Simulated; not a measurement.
Crystal: EuAl4.

```
Eu Al
1.0
    -2.16794    2.16794    5.59596
     2.16794   -2.16794    5.59596
     2.16794    2.16794   -5.59596
Eu Al
1 4
Direct
  0.00000 0.00000 0.00000
  0.38578 0.38578 0.00000
  0.61422 0.61422 0.00000
  0.25000 0.75000 0.50000
  0.75000 0.25000 0.50000
```

The cell is a database's computed one.

* Program: an electronic-structure code
* Task: relaxation of cell and atoms
* Functional: PBEsol
* Potentials or basis: built-in PAW earlier set
* Cutoff: 900 eV (not typed: the program's choice for these potentials)
* k mesh: 9 × 9 × 9
* Occupations: fermi-dirac, width 0.05 eV
* Spin: collinear spin, ferromagnetic start
* Starting moments: [7.0, 0.0, 0.0, 0.0, 0.0] μB

At the start: volume 21.04 Å³/atom.

Question: How do energy, volume and symmetry change on relaxing?

Answer: It ends after 4 steps and the volume is 20.44 Å³/atom (-2.9 %); space group I4/mmm (No. 139, to 0.05 Å); moment 6.94 μB per cell.

Step by step:
| step | energy change (eV) | largest force (eV/Å) | volume (Å³) |
| --- | --- | --- | --- |
| 1 | 0.0000 | 0.1447 | 105.20 |
| 2 | -0.0179 | 0.0193 | 102.24 |
| 3 | -0.0180 | 0.0023 | 102.20 |
| 4 | -0.0178 | 0.0023 | 102.20 |

Final structure:
```cif
data_structure
_symmetry_space_group_name_H-M 'P 1'
_symmetry_Int_Tables_number 1
_cell_length_a 6.3541
_cell_length_b 6.3541
_cell_length_c 6.3541
_cell_angle_alpha 140.671
_cell_angle_beta 140.671
_cell_angle_gamma 56.837
_cell_volume 102.20
loop_
_atom_site_label
_atom_site_type_symbol
_atom_site_fract_x
_atom_site_fract_y
_atom_site_fract_z
_atom_site_occupancy
Eu1 Eu 0.00000 0.00000 0.00000 1
Al1 Al 0.38751 0.38751 0.00000 1
Al2 Al 0.61249 0.61249 0.00000 1
Al3 Al 0.25000 0.75000 0.50000 1
Al4 Al 0.75000 0.25000 0.50000 1
```

Caveat: the plane-wave basis is chosen anew once the cell has moved, so the energies of steps on either side of that aren't comparable; without U or exact exchange the f levels are misplaced, which can shift volumes; the PAW data sets come from PBE, with cores solved anew for the run's functional, which leaves a small shift of forces and pressure.

A run of the PBEsol cell relaxation behind this (5 atoms in its input) took 9.9 min of wall time on one thread of Intel Xeon at 2.3 GHz, with a peak memory of 1.8 GiB. Launch command: `dft run input.yaml --threads 1 --pin off --max-ram 3584MiB --backend cpu --events-out ev --progress --plain --runs-dir out`. The host was shared, so the time is rough. The program was a development build.
